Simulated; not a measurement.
CdCu2SnS4:

```
Sn Cd Cu S
1.0
    -2.80915    2.80915    5.49337
     2.80915   -2.80915    5.49337
     2.80915    2.80915   -5.49337
Sn Cd Cu S
1 1 2 4
Direct
  0.50000 0.50000 0.00000
  0.00000 0.00000 0.00000
  0.25000 0.75000 0.50000
  0.75000 0.25000 0.50000
  0.11818 0.11818 0.51679
  0.60139 0.60139 0.48321
  0.88182 0.39861 0.00000
  0.39861 0.88182 0.00000
```

The cell is a database's computed one.

| Quantity | Value |
| --- | --- |
| Program | unnamed code |
| Task | relaxation of cell and atoms |
| Functional | PBEsol |
| Potentials or basis | built-in PAW |
| Cutoff | 420 eV (not typed: the program's choice for these potentials) |
| k mesh | 7 × 7 × 7 |
| Occupations | fermi-dirac, width 0.05 eV |
| Spin | no spin polarisation |

At the start: volume 21.68 Å³/atom.

Problem. How do energy, volume and symmetry change on relaxing?

Solution. It ends after 5 steps and the volume is 20.69 Å³/atom (-4.5 %); space group I-42m (No. 121, to 0.05 Å).

Step by step:
| step | energy change (eV) | largest force (eV/Å) | volume (Å³) |
| --- | --- | --- | --- |
| 1 | 0.0000 | 0.1447 | 173.40 |
| 2 | -0.0724 | 0.1901 | 167.57 |
| 3 | -0.0860 | 0.0108 | 165.32 |
| 4 | -0.0860 | 0.0010 | 165.55 |
| 5 | -0.0839 | 0.0015 | 165.55 |

Final structure:
```yaml
crystal:
  lattice:
    - [-2.76437, 2.76437, 5.41608]
    - [2.76437, -2.76437, 5.41608]
    - [2.76437, 2.76437, -5.41608]
  atoms:
    - { symbol: Sn, position: [0.50000, 0.50000, 0.00000] }
    - { symbol: Cd, position: [0.00000, 0.00000, 0.00000] }
    - { symbol: Cu, position: [0.25000, 0.75000, 0.50000] }
    - { symbol: Cu, position: [0.75000, 0.25000, 0.50000] }
    - { symbol: S, position: [0.11464, 0.11464, 0.51239] }
    - { symbol: S, position: [0.60224, 0.60224, 0.48761] }
    - { symbol: S, position: [0.88536, 0.39776, 0.00000] }
    - { symbol: S, position: [0.39776, 0.88536, 0.00000] }
```

Caveat: the plane-wave basis is chosen anew once the cell has moved, so the energies of steps on either side of that aren't comparable; the run has no spin polarisation; the PAW data sets come from PBE, with cores solved anew for the run's functional, which leaves a small shift of forces and pressure.

Time and hardware: the PBEsol cell relaxation behind this (8 atoms in its input) took 48 s on 4 threads of AMD EPYC 7R13 (Zen 3), with a peak memory of 0.82 GiB. Launch command: `dft run input.yaml --threads 4 --pin off --max-ram 11264MiB --backend cpu --events-out ev --progress --plain --runs-dir out`. The host was shared, and the program was a development build.
